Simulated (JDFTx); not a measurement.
# TiSe2 (P-3m1) in JDFTx: single point with PBE

Aim: the single point of TiSe2 with PBE.

The COD entry that gives the cell may itself be a prediction, so a difference from it is no test against experiment.

All numbers are computed with JDFTx 1.7.0 (patched build); they aren't measurements. Logs are shortened: lines on timing, memory, paths and dates and some standing lists are left out, and cuts for length are marked. The log counts tension as positive stress, the text compression.

**1. The structure**

It takes space group P-3m1 (No. 164, trigonal). Conventional cell: a = 3.536 Å, b = 3.536 Å, c = 6.004 Å, α = 90.00°, β = 90.00°, γ = 120.00°. Around Se (site symmetry 3m) lie 3 Ti at 2.55 Å. Ti (site symmetry -3m) has 6 Se at 2.55 Å as nearest neighbours.

**2. Single point, PBE**

File TiSe2.in:

```
lattice Hexagonal 6.6820715767 11.3459156523
coords-type Lattice
ion Se     0.6666666667     0.3333333333     0.7448000000 1
ion Se     0.3333333333     0.6666666667     0.2552000000 1
ion Ti     0.0000000000     0.0000000000     0.0000000000 1

ion-species pseudo/Se.upf
ion-species pseudo/Ti.upf
elec-cutoff 43 344
elec-ex-corr gga-PBE
kpoint-folding 7 7 4
elec-smearing Fermi 0.0018374661
elec-n-bands 30
electronic-SCF nIterations 100 energyDiffThreshold 1e-09
electronic-minimize nIterations 30 energyDiffThreshold 1e-7
converge-empty-states yes
forces-output-coords Cartesian

dump-name run.$VAR
dump End Ecomponents EigStats BandEigs Kpoints Forces Stress ElecDensity
```

Potentials or basis: PseudoDojo-SR-PBE-0.5-standard.

The run is started by

```
$ jdftx -c 1 -i TiSe2.in -o TiSe2.out
```

Output:

```text
*************** JDFTx 1.7.0 (patched build) ***************

Input parsed successfully to the following command list (including defaults):
[... the input with its defaults ...]

---------- Setting up symmetries ----------

Found 24 point-group symmetries of the bravais lattice
Found 12 space-group symmetries with basis
Applied RMS atom displacement 3.14996e-10 bohrs to make symmetries exact.

---------- Initializing the Grid ----------
R =
[      6.68207     -3.34104            0  ]
[            0      5.78684            0  ]
[            0            0      11.3459  ]
unit cell volume = 438.725
G =
[   0.940305   0.542885         -0  ]
[          0    1.08577          0  ]
[          0         -0   0.553784  ]
Minimum fftbox size, Smin = [  56  56  96  ]
Chosen fftbox size, S = [  56  56  96  ]

---------- Initializing tighter grid for wavefunction operations ----------
R =
[      6.68207     -3.34104            0  ]
[            0      5.78684            0  ]
[            0            0      11.3459  ]
unit cell volume = 438.725
G =
[   0.940305   0.542885         -0  ]
[          0    1.08577          0  ]
[          0         -0   0.553784  ]
Minimum fftbox size, Smin = [  40  40  68  ]
Chosen fftbox size, S = [  40  40  70  ]

---------- Exchange Correlation functional ----------
Initalized PBE GGA exchange.
Initalized PBE GGA correlation.

---------- Setting up pseudopotentials ----------
Width of ionic core gaussian charges (only for fluid interactions / plotting) set to 0

Reading pseudopotential file 'pseudo/Se.upf':
  'Se' pseudopotential, 'PBE' functional
  Generated using ONCVPSP code by D. R. Hamann
  16 valence electrons, 3 orbitals, 6 projectors, 1001 radial grid points, with lMax = 2
    3D    l: 2   occupation: 10.0   eigenvalue: -1.952304
    4S    l: 0   occupation:  2.0   eigenvalue: -0.635300
    4P    l: 1   occupation:  4.0   eigenvalue: -0.239292
  Core radius for overlap checks: 1.83 bohrs.

Reading pseudopotential file 'pseudo/Ti.upf':
  'Ti' pseudopotential, 'PBE' functional
  Generated using ONCVPSP code by D. R. Hamann
  12 valence electrons, 4 orbitals, 6 projectors, 1001 radial grid points, with lMax = 2
    3S    l: 0   occupation:  2.0   eigenvalue: -2.301740
    3P    l: 1   occupation:  6.0   eigenvalue: -1.428110
    3D    l: 2   occupation:  2.0   eigenvalue: -0.156511
    4S    l: 0   occupation:  2.0   eigenvalue: -0.164159
  Core radius for overlap checks: 1.61 bohrs.

Initialized 2 species with 3 total atoms.

Folded 1 k-points by 7x7x4 to 196 k-points.

---------- Setting up k-points, bands, fillings ----------
Reduced to 28 k-points under symmetry.
Computing the number of bands and number of electrons
Calculating initial fillings.
nElectrons:  44.000000   nBands: 30   nStates: 28

----- Setting up reduced wavefunction bases (one per k-point) -----
average nbasis = 5909.423 , ideal nbasis = 5908.661

---------- Setting up ewald sum ----------
Optimum gaussian width for ewald sums = 2.524182 bohr.
Real space sum over 1521 unit cells with max indices [  6  6  4  ]
Reciprocal space sum over 2057 terms with max indices [  5  5  8  ]

---------- Allocating electronic variables ----------
Initializing wave functions:  linear combination of atomic orbitals
Note: number of bands (30) exceeds available atomic orbitals (28)
Se pseudo-atom occupations:   s ( 2 )  p ( 4 )  d ( 10 )
Ti pseudo-atom occupations:   s ( 2 2 )  p ( 6 )  d ( 2 )
	FillingsUpdate:  mu: +0.297309162  nElectrons: 44.000000
LCAOMinimize: Iter:   0  F: -280.9940912402639697  |grad|_K:  6.764e-03  alpha:  1.000e+00
	FillingsUpdate:  mu: +0.329936592  nElectrons: 44.000000
LCAOMinimize: Iter:   1  F: -281.0507350255044230  |grad|_K:  3.819e-03  alpha:  5.732e-02  linmin: -2.850e-01  cgtest:  8.979e-01
LCAOMinimize: Encountered beta<0, resetting CG.
[... 15 lines of inner loops ...]
LCAOMinimize: Iter:   8  F: -281.0712063041592046  |grad|_K:  2.300e-06  alpha:  5.237e-01  linmin: -2.888e-05  cgtest:  2.824e-03
	FillingsUpdate:  mu: +0.389062480  nElectrons: 44.000000
LCAOMinimize: Iter:   9  F: -281.0712063134127447  |grad|_K:  9.587e-07  alpha:  1.388e-01  linmin: -6.571e-05  cgtest: -6.041e-04
LCAOMinimize: Converged (|Delta F|<1.000000e-06 for 2 iters).

-------- Electronic minimization -----------
Will mix electronic density at each iteration.
	FillingsUpdate:  mu: +0.389062480  nElectrons: 44.000000
	FillingsUpdate:  mu: +0.378291055  nElectrons: 44.000000
SCF: Cycle:  0   F: -281.106075659094529   dF: -3.487e-02   |Residual|: 1.285e-01   |deigs|: 7.618e-02
	FillingsUpdate:  mu: +0.374236345  nElectrons: 44.000000
SCF: Cycle:  1   F: -281.162711863405093   dF: -5.664e-02   |Residual|: 6.612e-02   |deigs|: 1.382e-02
	FillingsUpdate:  mu: +0.365092552  nElectrons: 44.000000
SCF: Cycle:  2   F: -281.158085895828492   dF: +4.626e-03   |Residual|: 5.586e-02   |deigs|: 1.104e-02
	FillingsUpdate:  mu: +0.370673279  nElectrons: 44.000000
SCF: Cycle:  3   F: -281.171615545001316   dF: -1.353e-02   |Residual|: 1.599e-02   |deigs|: 6.483e-03
	FillingsUpdate:  mu: +0.371003820  nElectrons: 44.000000
SCF: Cycle:  4   F: -281.171685806472453   dF: -7.026e-05   |Residual|: 4.485e-03   |deigs|: 1.651e-03
	FillingsUpdate:  mu: +0.371114048  nElectrons: 44.000000
SCF: Cycle:  5   F: -281.171764122469995   dF: -7.832e-05   |Residual|: 2.149e-03   |deigs|: 2.478e-04
	FillingsUpdate:  mu: +0.371343231  nElectrons: 44.000000
SCF: Cycle:  6   F: -281.171766732831315   dF: -2.610e-06   |Residual|: 4.352e-04   |deigs|: 4.054e-04
	FillingsUpdate:  mu: +0.371373746  nElectrons: 44.000000
SCF: Cycle:  7   F: -281.171767393348603   dF: -6.605e-07   |Residual|: 2.730e-04   |deigs|: 3.568e-05
	FillingsUpdate:  mu: +0.371360205  nElectrons: 44.000000
SCF: Cycle:  8   F: -281.171767537358789   dF: -1.440e-07   |Residual|: 7.491e-05   |deigs|: 4.596e-05
	FillingsUpdate:  mu: +0.371364950  nElectrons: 44.000000
SCF: Cycle:  9   F: -281.171767572857846   dF: -3.550e-08   |Residual|: 3.750e-05   |deigs|: 2.846e-05
	FillingsUpdate:  mu: +0.371366177  nElectrons: 44.000000
SCF: Cycle: 10   F: -281.171767586556825   dF: -1.370e-08   |Residual|: 1.750e-05   |deigs|: 2.183e-05
	FillingsUpdate:  mu: +0.371366966  nElectrons: 44.000000
SCF: Cycle: 11   F: -281.171767591519654   dF: -4.963e-09   |Residual|: 1.072e-05   |deigs|: 1.881e-05
	FillingsUpdate:  mu: +0.371366448  nElectrons: 44.000000
SCF: Cycle: 12   F: -281.171767593880418   dF: -2.361e-09   |Residual|: 3.294e-06   |deigs|: 2.326e-05
	FillingsUpdate:  mu: +0.371366356  nElectrons: 44.000000
SCF: Cycle: 13   F: -281.171767594638425   dF: -7.580e-10   |Residual|: 2.560e-06   |deigs|: 1.535e-05
	FillingsUpdate:  mu: +0.371366321  nElectrons: 44.000000
SCF: Cycle: 14   F: -281.171767595160873   dF: -5.224e-10   |Residual|: 1.245e-06   |deigs|: 2.075e-05
SCF: Converged (|Delta E|<1.000000e-09 for 2 iters).

Setting wave functions to eigenvectors of Hamiltonian
Converging empty states (this may take a while): |deigs|: 1.047e-04

# Stress tensor in Cartesian coordinates [Eh/a0^3]:
[ -3.21834e-05            0            0  ]
[            0 -3.21834e-05            0  ]
[            0            0 -8.11499e-05  ]

# Ionic positions in lattice coordinates:
ion Se   0.666666666666667   0.333333333333333   0.744800000000000 1
ion Se   0.333333333333333   0.666666666666667   0.255200000000000 1
ion Ti   0.000000000000000  -0.000000000000000   0.000000000000000 1

# Forces in Cartesian coordinates:
force Se   0.000000000000000  -0.000000000000000  -0.001639225243045 1
force Se   0.000000000000000   0.000000000000000   0.001639225243042 1
force Ti   0.000000000000000   0.000000000000000   0.000000000000000 1

# Energy components:
   Eewald =     -169.1441507154798387
       EH =       86.1398263570661271
     Eloc =     -236.4006211042384393
      Enl =     -105.4976392387688122
      Exc =      -57.1635154981801961
 Exc_core =       20.7785982585254558
       KE =      180.1160667512413056
-------------------------------------
     Etot =     -281.1714351898344262
       TS =        0.0003324053264586
-------------------------------------
        F =     -281.1717675951608726

IonicMinimize: Iter:   0  F: -281.171767595160873  |grad|_K:  7.727e-04
IonicMinimize: None of the convergence criteria satisfied after 0 iterations.

#--- Lowdin population analysis ---
# oxidation-state Se -0.273 -0.273
# oxidation-state Ti +0.694

Dumping 'run.eigStats' ...
	eMin: -1.745945 at state 2 ( [ +0.000000 +0.000000 +0.500000 ] spin 0 )
	HOMO: +0.370740 at state 3 ( [ +0.000000 +0.142857 +0.000000 ] spin 0 )
	mu  : +0.371366
	LUMO: +0.374645 at state 14 ( [ +0.000000 +0.428571 -0.250000 ] spin 0 )
	eMax: +0.716495 at state 0 ( [ +0.000000 +0.000000 +0.000000 ] spin 0 )
	HOMO-LUMO gap: +0.003905
	Optical gap  : +0.017787 at state 3 ( [ +0.000000 +0.142857 +0.000000 ] spin 0 )
Done!
```

Wall time 4.6 min (1 thread of Arm Neoverse V1, shared host); peak memory 0.28 GiB.

What came out:

| Quantity | Value |
| --- | --- |
| Free energy | -7651.0736 eV |
| Pressure | 1.4 GPa |
| Largest force | 0.084 eV/Å |
| Band gap on the k mesh | none (metal or under the smearing width) |
| Loewdin charges | Se -0.27; Ti +0.69 e |

Forces in eV/Å, atoms in the order of the input:
```
Se   0.000  0.000 -0.084
Se   0.000  0.000  0.084
Ti   0.000  0.000  0.000
```

Stress tensor (GPa, compression positive):
```
0.95 0.00 0.00
0.00 0.95 0.00
0.00 0.00 2.39
```

Levels at points of the mesh, in eV from the Fermi level:
```csv
k point,band 19,band 20,band 21,band 22,band 23,band 24,band 25,band 26
"(0.00, 0.00, 0.00)",-2.33,0.16,0.44,0.44,0.45,0.45,0.64,3.30
"(0.00, 0.00, 0.50)",-2.28,-2.28,0.23,0.23,0.44,0.44,1.22,3.63
```

Caveat: this functional lacks dispersion, which binds the layers, so the pressure and a relaxed spacing across them are unreliable.
